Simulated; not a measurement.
# PdRh (R-3m): further runs

Aim: see how the results for PdRh move with the level of theory and the settings. Levels: PBEsol, LDA. Tasks: single point, equation of state.

Everything below comes from runs of the program. Logs are shortened: lines on timing, memory, paths and dates and some standing lists are left out, and cuts for length are marked.

### 1 The crystal as given

It takes space group R-3m (No. 166, trigonal). The conventional cell has a = 2.758 Å, b = 2.758 Å, c = 13.486 Å, α = 90.00°, β = 90.00°, γ = 120.00°. Around Pd (site symmetry -3m) lie 6 Rh at 2.75 Å and 6 Pd at 2.76 Å. Around Rh (site symmetry -3m) lie 6 Pd at 2.75 Å and 6 Rh at 2.76 Å.

The cell comes from a database or a generator and needn't be the stable form of this composition.

### 2 Single point, PBEsol, 13.92 Å³/atom (volume scaled by 0.94)

Contents of input.yaml:

```yaml
crystal:
  lattice:
    - [1.3510598284, 0.7800347556, 4.4034805867]
    - [-1.3510598284, 0.7800347556, 4.4034805867]
    - [0.0, -1.5600695113, 4.4034805867]
  atoms:
    - { symbol: Pd, position: [0.0, 0.0, 0.0] }
    - { symbol: Rh, position: [0.5, 0.5, 0.5] }
kpoints:
  mp_grid: { grid: [11, 11, 11] }
scf:
  occupations: { method: fermi_dirac, width: 0.05 }
hamiltonian:
  xc: pbesol
  pseudopotentials: { kind: all_electron, lapw: { basis_error: 0.0005 } }
output:
  forces: true
  stress: true
  eigenvalues: true
```

Potentials or basis: all-electron LAPW, scalar-relativistic.

The run is started by

```console
$ dft run input.yaml --threads 1 --pin off --max-ram 3072MiB --backend cpu --events-out ev --progress --plain --runs-dir out
```

Output:

```text
Warning: RAYON_NUM_THREADS=1 ignored (pool sized by the plan → 1); use --threads N
LAPW: plane waves up to 8.842 Å⁻¹, error target 5.0e-4 eV per atom; small_component_spin mean_spin; Rh in spheres of 1.347 Å, 27 of its electrons in bands, Dirac shells []; Pd in spheres of 1.351 Å, 28 of its electrons in bands, Dirac shells [] (how accurate: hamiltonian.pseudopotentials.lapw.basis_error, Limitations)
Engine: dft, x86_64-unknown-linux-gnu
Pseudopotentials: kind: all_electron
Pseudopotential: Pd, LAPW, valence charge 28, lapw/all_electron/scalar/gaussian/Pd, Koelling and Harmon's equation, gaussian nucleus
Pseudopotential: Rh, LAPW, valence charge 27, lapw/all_electron/scalar/gaussian/Rh, Koelling and Harmon's equation, gaussian nucleus
Functional definition: PBEsol
  exchange = pbesol_x
  correlation = pbesol_c
Crystal: 2 atoms, lattice volume = 27.844 Å³
Basis set: ecut = 297.87536092669023 eV, 337 PW (Γ), FFT grids on a1−a3, a2−a3, a3, exchange–correlation at level 2
Bands: 33, of which v1, the nominal top of the filled ones, is band 28 counted from 1 (27 counted from 0)
Symmetry: 12 space group operations
Space group: R-3m (ITA 166), of the structure as read, at distance tolerance 3.0e-5 Å
k-points: 146 of 1331
Non-local potential: Pd, projectors of the file, none
Non-local potential: Rh, projectors of the file, none
Initial density: superposition of atomic densities (chi_scale 0.1, normalization cell, long waves kept (reshape's long-wave potential 0.00 eV rms))
Initial wavefunctions: plane waves of lowest kinetic energy (no species holds an atomic orbital)
Functional: x = pbesol(κ = 0.804, μ = 0.12345679012345678), c = pbesol(β = 0.046)
iter 1 solved again at ethr=2.80e-2 eV; its pass at ethr=1.00e-1 eV (dr2=1.54e1 eV) is discarded
SCF iter   1: F=—  HF=-267367.437247 eV  |F-HF|=—  |Δ(HF+E_count)|=         —  Δρ=1.35e-1  dr2=1.54e1  ethr=2.80e-2  ⟨swp⟩=2.0  Hψ=28977  notcnv=0
preconditioner: auto → Kerker (q_TF=auto, 3.056 Å⁻¹)  [metal: Δε(μ)=0.004 eV  Ē_g=10.780 eV  σ=0.050 eV  W_gap=0.02  n_scr=16 (ndim 8)  ℏωp=30.7 eV  f_vac=0.000  D(μ)=2.70/eV (n_scr^D=28)]
SCF iter   2: F=—  HF=-267372.593985 eV  |F-HF|=—  |Δ(HF+E_count)|=    5.16e0  Δρ=1.34e-1  dr2=1.32e1  ethr=2.80e-2  ⟨swp⟩=2.5  Hψ=13430  notcnv=0
SCF iter   3: F=—  HF=-267364.722795 eV  |F-HF|=—  |Δ(HF+E_count)|=    7.87e0  Δρ=5.78e-2  dr2=2.32e0  ethr=2.39e-2  ⟨swp⟩=2.0  Hψ=13286  notcnv=0
SCF iter   4: F=—  HF=-267364.010342 eV  |F-HF|=—  |Δ(HF+E_count)|=   7.12e-1  Δρ=6.25e-2  dr2=3.71e0  ethr=4.21e-3  ⟨swp⟩=2.3  Hψ=13344  notcnv=0
SCF iter   5: F=—  HF=-267363.755347 eV  |F-HF|=—  |Δ(HF+E_count)|=   2.55e-1  Δρ=4.41e-2  dr2=1.83e0  ethr=4.21e-3  ⟨swp⟩=2.0  Hψ=12832  notcnv=0
SCF iter   6: F=—  HF=-267363.542862 eV  |F-HF|=—  |Δ(HF+E_count)|=   2.12e-1  Δρ=1.80e-2  dr2=3.14e-1  ethr=3.34e-3  ⟨swp⟩=2.0  Hψ=13515  notcnv=0
iter 7 solved again at ethr=2.02e-5 eV; its pass at ethr=5.71e-4 eV (dr2=1.11e-2 eV) is discarded
SCF iter   7: F=—  HF=-267363.507908 eV  |F-HF|=—  |Δ(HF+E_count)|=         —  Δρ=3.31e-3  dr2=1.11e-2  ethr=2.02e-5  ⟨swp⟩=2.0  Hψ=24443  notcnv=0
the basis was enlarged: its passes take 1.1 MiB over the memory plan, 1 of 1 planned eigensolver slots
SCF iter   8: F=—  HF=-267363.510087 eV  |F-HF|=—  |Δ(HF+E_count)|=   2.18e-3  Δρ=5.39e-3  dr2=2.91e-2  ethr=2.02e-5  ⟨swp⟩=2.0  Hψ=14089  notcnv=0  recentre
SCF iter   9: F=—  HF=-267363.507055 eV  |F-HF|=—  |Δ(HF+E_count)|=   3.03e-3  Δρ=2.28e-3  dr2=4.15e-3  ethr=2.02e-5  ⟨swp⟩=2.0  Hψ=13909  notcnv=0
SCF iter  10: F=—  HF=-267363.506398 eV  |F-HF|=—  |Δ(HF+E_count)|=   6.57e-4  Δρ=1.02e-3  dr2=8.29e-4  ethr=7.54e-6  ⟨swp⟩=2.0  Hψ=13952  notcnv=0
SCF iter  11: F=—  HF=-267363.506251 eV  |F-HF|=—  |Δ(HF+E_count)|=   1.47e-4  Δρ=1.54e-4  dr2=1.15e-5  ethr=1.51e-6  ⟨swp⟩=2.0  Hψ=14087  notcnv=0
SCF iter  12: F=—  HF=-267363.506250 eV  |F-HF|=—  |Δ(HF+E_count)|=   1.53e-6  Δρ=5.61e-5  dr2=1.87e-6  ethr=2.10e-8  ⟨swp⟩=2.0  Hψ=14087  notcnv=0
SCF iter  13: F=-267363.506249 eV  HF=-267363.506250 eV  |F-HF|=7.95e-8  |Δ(HF+E_count)|=   2.89e-7  Δρ=1.40e-5  dr2=4.90e-8  ethr=3.40e-9  ⟨swp⟩=2.0  Hψ=14087  notcnv=0
SCF 1 converged in 13 iterations: F = -267363.506249 eV  dr2 = 4.90e-8
SCF converged after 13 iterations
Free energy (F): -267363.506249 eV
Harris-Foulkes:  -267363.506250 eV  (|F-HF|=7.95e-8)
Internal energy: -267363.475403 eV  (E = F + TS)
E sigma→0 (E₀):  -267363.490826 eV
Entropy (-TS):   -0.030846 eV (-15.423 meV/atom)
Fermi energy:    23.621648 eV
--- Per-component energies (eV) ---
  E_band       = -5881.455077
  E_kinetic    = 278758.972079
  E_xc         = -7571.291737
  E_electrostatic = -538551.155745  (all electrons and nuclei)
  E_smearing   = -0.030846  (= −TS)
  E_closure    = 0.000000  (closes the sum)
  E_atoms      = -267351.075886  (free atoms, spherical and without spin; not in F)
  Σ components = -267363.506249   (vs F -267363.506249, Δ=0.00e0)
  Basis errors (estimates in eV, not in F): energy 1.2e-4 per atom: plane waves 9.0e-5 (4.6e-5 summed), levels above the bands 3.4e-107, relativity 1.9e-8, radial functions 2.5e-5, core shells 3.0e-7; eigenvalues (radial functions only) 3.1e-7; not estimated: angular momenta, meshes, grids; target (lapw.basis_error) 5.0e-4; muffin-tin radii Rh 1.347 Å, Pd 1.351 Å
--- Forces (eV/Å), atoms counted from 1 ---
  atom   1  Pd     0.00000000     0.00000000     0.00000000
  atom   2  Rh     0.00000000     0.00000000     0.00000000
  max |Σ_I F_I| component: 3.68e-30 eV/Å
--- Stress (GPa, compression-positive) ---
        1.438087       0.000000       0.000000
        0.000000       1.438087      -0.000000
        0.000000      -0.000000       2.425709
  P = ⅓ Tr σ = 1.7673 GPa (17.673 kbar)
--- Band table (eV; the first three rows and the last of 146) ---
  k-point 0: bands = ["-301.2880", "-301.2774", "-301.2774", "-301.2244", "-301.2244", "-273.1328", "-273.1328", "-273.0868", "-273.0727", "-273.0727", "-60.9348", "-54.9180", "-26.7838", "-26.4404", "-26.4404", "-22.7409", "-22.5599", "-22.5599", "15.7013", "17.5883", "20.2518", "20.2518", "20.4710", "20.5247", "20.5247", "22.3440", "22.3440", "23.9243", "23.9243", "24.2772", "31.6832", "39.2437", "39.9190"]
  k-point 1: bands = ["-301.2880", "-301.2774", "-301.2774", "-301.2244", "-301.2244", "-273.1328", "-273.1328", "-273.0868", "-273.0727", "-273.0727", "-60.9310", "-54.9124", "-26.7782", "-26.4714", "-26.4479", "-22.7371", "-22.6035", "-22.5703", "15.9945", "17.8131", "20.0986", "20.3381", "20.4204", "20.5945", "20.6679", "22.1345", "22.3971", "22.6119", "23.8331", "25.8963", "31.6969", "39.5760", "40.2766"]
  k-point 2: bands = ["-301.2880", "-301.2774", "-301.2774", "-301.2244", "-301.2244", "-273.1328", "-273.1328", "-273.0868", "-273.0727", "-273.0727", "-60.9210", "-54.8974", "-26.7631", "-26.5542", "-26.4680", "-22.7269", "-22.7198", "-22.5983", "16.7964", "18.3768", "19.7427", "19.9107", "20.8199", "20.8574", "21.0826", "21.3218", "21.9702", "22.6172", "23.5931", "27.7159", "31.9163", "39.1757", "41.0675"]
  k-point 145: bands = ["-301.2880", "-301.2774", "-301.2774", "-301.2244", "-301.2244", "-273.1328", "-273.1328", "-273.0868", "-273.0727", "-273.0727", "-60.9308", "-54.9129", "-26.7607", "-26.4717", "-26.4477", "-22.7618", "-22.6033", "-22.5709", "17.6493", "17.8210", "19.8493", "20.0601", "20.6375", "20.7192", "21.0004", "21.2621", "21.8977", "22.2570", "23.1120", "23.4191", "38.3058", "39.0250", "41.0024"]
```

It took 53 s on 1 thread of AMD EPYC 7R43 (Zen 3), shared host; peak memory 0.72 GiB.

Results:

```
Free energy            : -267363.5062 eV
Pressure               : 1.8 GPa
Band gap on the k mesh : none (metal or under the smearing width)
```

### 3 Single point, PBEsol, 14.22 Å³/atom (volume scaled by 0.96)

input.yaml, as its differences from that of step 2:

```diff
@@ -2,5 +2,5 @@
   lattice:
-    - [1.3510598284, 0.7800347556, 4.4034805867]
-    - [-1.3510598284, 0.7800347556, 4.4034805867]
-    - [0.0, -1.5600695113, 4.4034805867]
+    - [1.3605746477, 0.7855281391, 4.4344920351]
+    - [-1.3605746477, 0.7855281391, 4.4344920351]
+    - [0.0, -1.5710562783, 4.4344920351]
   atoms:
```

Potentials or basis: all-electron LAPW, scalar-relativistic.

The run is started by

```console
$ dft run input.yaml --threads 1 --pin off --max-ram 3072MiB --backend cpu --events-out ev --progress --plain --runs-dir out
```

Run time: 51 s. Hardware: 1 thread of AMD EPYC 7R43 (Zen 3), shared host; peak memory 0.73 GiB.

The run converged. Its results:

| Quantity | Value |
| --- | --- |
| Free energy | -267363.5031 eV |
| Pressure | -3.3 GPa |
| Band gap on the k mesh | none (metal or under the smearing width) |

### 4 Single point, PBEsol, 14.51 Å³/atom (volume scaled by 0.98)

input.yaml, as its differences from that of step 3:

```diff
@@ -2,5 +2,5 @@
   lattice:
-    - [1.3605746477, 0.7855281391, 4.4344920351]
-    - [-1.3605746477, 0.7855281391, 4.4344920351]
-    - [0.0, -1.5710562783, 4.4344920351]
+    - [1.3699582177, 0.7909457458, 4.4650757053]
+    - [-1.3699582177, 0.7909457458, 4.4650757053]
+    - [0.0, -1.5818914915, 4.4650757053]
   atoms:
```

The run is started by

```console
$ dft run input.yaml --threads 1 --pin off --max-ram 3072MiB --backend cpu --events-out ev --progress --plain --runs-dir out
```

Run time: 50 s. Hardware: 1 thread of AMD EPYC 7R43 (Zen 3), shared host; peak memory 0.74 GiB.

Results (log left out):

- Free energy: -267363.4823 eV
- Pressure: -7.8 GPa
- Band gap on the k mesh: none (metal or under the smearing width)

[end of part 1 of 2]
